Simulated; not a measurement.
## Y3Mg: what symmetry allows forces and stress to be

```
Y Mg
1.0
    -0.08064    4.08039    3.76988
     3.81526    0.02477    3.66447
     3.82113    3.98085    0.01889
Y Mg
3 1
Cartesian
  3.7779 4.0430 3.7266
  1.8920 2.2357 1.8352
  5.6637 5.8503 5.6180
  0.0000 0.0000 0.0000
```

Computed with DFT PBE, scalar-relativistic, plane waves, PAW.

Settings: cutoff 420 eV, Γ-centred mesh 8×8×8 on the computed 4-atom cell, Gaussian smearing of 0.10 eV; no spin polarisation.

This distorted cell has space group P-1, with 2 operations.

Problem. Without a calculation: in which directions can each atom feel a force?

Solution. A force must be left unchanged by every operation that keeps its atom in place, so it lies in the space that those operations leave fixed. Atoms that the group maps onto each other feel forces of one size.
```csv
atom,site symmetry,operations at the site,equivalent to atom,allowed force (Cartesian)
Y1,-1,2,1,none
Y2,1,1,2,any direction
Y3,1,1,2,any direction
Mg4,-1,2,4,none
```

That leaves 3 independent force components of 12. A relaxation in this cell that keeps the symmetry moves the atoms in these directions alone.

Problem. And the stress tensor?

Solution. It must be invariant under the point group, which leaves 6 independent components.

Problem. Do the computed values obey this?

Solution. Yes. Forces (eV/Å):
```
Y1   0.000  0.000  0.000
Y2  -0.060 -0.783  0.242
Y3   0.060  0.783 -0.242
Mg4  0.000  0.000  0.000
```

Stress (GPa, compression positive, xx yy zz yz xz xy): 2.09 2.94 2.15 -1.44 1.47 0.81. The program imposes the same operations on density, forces and stress, so this confirms the analysis and is no independent test of the calculation.

Cost: the PBE single point behind this (4 atoms in its input) took 16 s on one thread (processor not recorded). Launch command: `dft run input.yaml --threads 1 --pin off --max-ram 1331MiB --backend cpu --events-out ev --progress --plain --runs-dir out`. The program was a development build.
